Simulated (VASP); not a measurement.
## SiO2: single point with PBEsol

SiO2:

```xyz
9
Lattice="4.9166 0.0000 0.0000 -2.4583 4.2579 0.0000 0.0000 0.0000 5.4316" Properties=species:S:1:pos:R:3 pbc="T T T"
Si    2.3049    0.0000    3.6211
Si    1.3058    2.2618    0.0000
Si   -1.1524    1.9961    1.8105
O     3.2409    0.6154    2.4561
O     2.7632    2.4989    0.6455
O     1.3708    1.1435    4.2666
O     0.3049    1.7589    1.1650
O     0.7826    3.6424    4.7861
O    -1.0875    3.1144    2.9756
```

The cell comes from a database or a generator and needn't be the stable form of this composition.

| Item | Value |
| --- | --- |
| Program | VASP 6.6.1 |
| Task | single point |
| Functional | PBEsol |
| Potentials or basis | VASP PAW PBE potentials, release 64 (Si, O) |
| Cutoff | 520 eV |
| k mesh | 6 × 6 × 5 |
| Occupations | gaussian, width 0.05 eV |
| Spin | no spin polarisation |
| Further INCAR settings | ALGO = Normal; EDIFF = 1.00e-06 |

```json
{
  "Pressure": "3.3 GPa",
  "Largest force": "0.202 eV/Å",
  "Band gap on the k mesh": "5.83 eV, indirect (least direct gap 6.14 eV)"
}
```

Forces in eV/Å, atoms in the order of the input:
```
Si   0.041  0.000  0.000
Si  -0.020 -0.035  0.000
Si  -0.020  0.035  0.000
O    0.088 -0.148 -0.106
O    0.084  0.150 -0.106
O   -0.172 -0.002 -0.106
O    0.084 -0.150  0.106
O    0.088  0.148  0.106
O   -0.172  0.002  0.106
```

Stress tensor (GPa, compression positive):
```
3.36 0.00 0.00
0.00 3.36 0.00
0.00 0.00 3.12
```

Levels at points of the mesh, in eV from the valence-band top:
```csv
k point,band 20,band 21,band 22,band 23,band 24,band 25,band 26,band 27,band 28,band 29
"(0.00, 0.00, 0.00)",-1.01,-1.01,-0.68,-0.31,-0.31,5.83,9.13,9.13,9.58,9.58
"(0.50, 0.00, 0.00)",-1.11,-1.03,-0.78,-0.27,-0.03,8.09,8.85,9.51,9.55,10.36
```

It took 58 s on 1 thread of Intel(R) Xeon(R) Platinum 8488C (Sapphire Rapids), with other jobs on the host, peak memory 0.26 GiB.

Caveat: the PAW data sets were made with another functional, which shifts forces and pressure a little; an odd mesh through Γ misses points on the zone boundary, where band edges often lie. A hybrid or GW would open this gap; PBEsol tends to underestimate it.
